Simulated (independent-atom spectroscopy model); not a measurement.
Microprobe k-ratios of VAgP₂Se₆

Material: VAgP₂Se₆, density 4.94 g/cm³ (from a cell in the Crystallography Open Database). k-ratios are calculated against notional pure-element standards by Monte Carlo with 8000 tracks; absorption is included, secondary fluorescence is not, and H to Be give no line.

Beam 20 keV at normal incidence, take-off angle 40°.

| line | mass share (%) | k-ratio | k / mass fraction | escaping fraction | mean depth (nm) |
| --- | --- | --- | --- | --- | --- |
| V Kα | 7.3 | 0.0699 | 0.95 | 0.87 | 520 |
| Ag Lα | 15.5 | 0.126 | 0.81 | 0.68 | 560 |
| P Kα | 8.9 | 0.0489 | 0.55 | 0.42 | 590 |
| Se Lα | 68.2 | 0.562 | 0.82 | 0.54 | 610 |

Run: 0.81 s of CPU time on 1 thread of Intel(R) Xeon(R) Processor @ 2.60GHz (shared host), peak memory 0.87 GiB. The time includes the standards where they had not yet been cached.
